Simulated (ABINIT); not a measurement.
A run of ABINIT 10.8.3 (patched build) is set up as follows.

The input run.abi:

```
# Pseudopotentials
pp_dirpath "./"
pseudos "Ge.GGA_PBE-JTH.xml, Mg.GGA_PBE-JTH.xml"

# Structure
acell 3*1.0 Angstrom
rprim
     0.0000000000     3.1890000000     3.1890000000
     3.1890000000     0.0000000000     3.1890000000
     3.1890000000     3.1890000000     0.0000000000
ntypat 2
znucl 32 12
natom 3
typat 1 2 2
xred
    -0.0077970000    -0.0009860000     0.0084990000
     0.7473550000     0.7557760000     0.7438750000
     0.2482200000     0.2506360000     0.2504660000
chkprim 0
chksymtnons 0
tolsym 1.0e-6

# Plane-wave basis
ecut 598.650497 eV
pawecutdg 44.0

# k points
kptopt 1
ngkpt 7 7 7
nshiftk 1
shiftk 0.0 0.0 0.0

# Exchange and correlation
ixc 11

# Bands and occupations
nband 21
occopt 3
tsmear 0.00183747

# SCF cycle
nstep 100
tolvrs 1.0e-9

# Output
iomode 3
prtwf 0
prtden 0
prteig 0
prtebands 0
```

Potentials or basis: JTH PAW PBE v2.0.

Run with:

```sh
$ abinit run.abi > log 2>&1
```

Task: Predict the largest force.

Result: 0.222 eV/Å.

Task: What does it give for the pressure?

Result: 0.9 GPa.

Task: Estimate the band gap on the k mesh.

Result: 0.26 eV, indirect (least direct gap 1.03 eV).

Forces on the atoms (eV/Å):
```
Ge  -0.121 -0.094  0.161
Mg   0.079  0.121 -0.124
Mg   0.042 -0.026 -0.037
```

Caveat: an odd mesh through Γ misses points on the zone boundary, where band edges often lie.

The PBE single point behind this (3 atoms in its input) took 4.7 min of wall time on one thread of Arm Neoverse V1. The host was shared with other jobs, which can slow a run.
